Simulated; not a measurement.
A (111) slab of InP (Fm-3m (No. 225)), 7 planes, outer planes In (top) and In (bottom), with 7 atoms (In4P3) in a surface cell of A = 12.905 Å², as cut from the bulk:

```xyz
7
Lattice="3.8602 0.0000 0.0000 -1.9301 3.3430 0.0000 0.0000 0.0000 24.4555" Properties=species:S:1:pos:R:3 pbc="T T T"
In    1.9301    1.1143    7.5000
P     0.0000    0.0000    9.0759
In    0.0000    2.2287   10.6518
P     1.9301    1.1143   12.2277
In    0.0000    0.0000   13.8037
P     0.0000    2.2287   15.3796
In    1.9301    1.1143   16.9555
```

The calculation used DFT PBEsol, scalar-relativistic, plane waves, PAW. Settings: cutoff 420 eV, Γ-centred mesh 9×9×1 on the computed 7-atom cell, Gaussian smearing of 0.10 eV; no spin polarisation. The cell repeats along c with a dipole correction in the vacuum.

The relaxed slab holds 3 formula units of InP and 1 further In. Against those formula units in the bulk and the further In in its standard state it lies 0.965 eV higher. The formation energy of InP from the standard states is -0.070 eV a formula unit (uncorrected, no zero-point or thermal terms).

Q: Over what range can the chemical potential of In vary, and what is the surface energy at both ends?

A: In contact with the bulk, μ(In) + μ(P) is fixed. With Δμ counted from the standard states, Δμ(In) ≤ 0 keeps elemental In from forming, and Δμ(P) ≤ 0 requires Δμ(In) ≥ ΔH = -0.070 eV. Other compounds of In and P can narrow this range. Then γ, the mean of both faces, = [0.965 eV − 1.00·Δμ(In)]/(2A). At the In-rich end (Δμ = 0): 0.965/(2 × 12.905) × 16.02 = 0.60 J/m². At the In-poor end: (0.965 + 0.070)/(2 × 12.905) × 16.02 = 0.64 J/m².

Q: How does its energy depend on growth conditions?

A: It carries an excess of In, so its energy falls by 0.62 J/m² for each eV that μ(In) rises: In-rich conditions lower it; whether it appears depends on the other terminations.

The reference crystal is the rock-salt form of InP, which isn't its usual structure.

Time and hardware: 6 of the runs behind this took 3.8 s to 2.4 min of wall time each (median 20 s), on 1 to 2 threads of various AMD EPYC and Arm Neoverse processors (where recorded). Of these: PBEsol cell relaxation (2 atoms), 14 s on 2 threads; PBEsol single point (2 runs, 2 to 7 atoms), 3.8 to 27 s each on one thread; PBEsol relaxation (7 atoms), 2.4 min on one thread. Each time covers all that its run computed. Some hosts were shared with other jobs. The program was a development build.
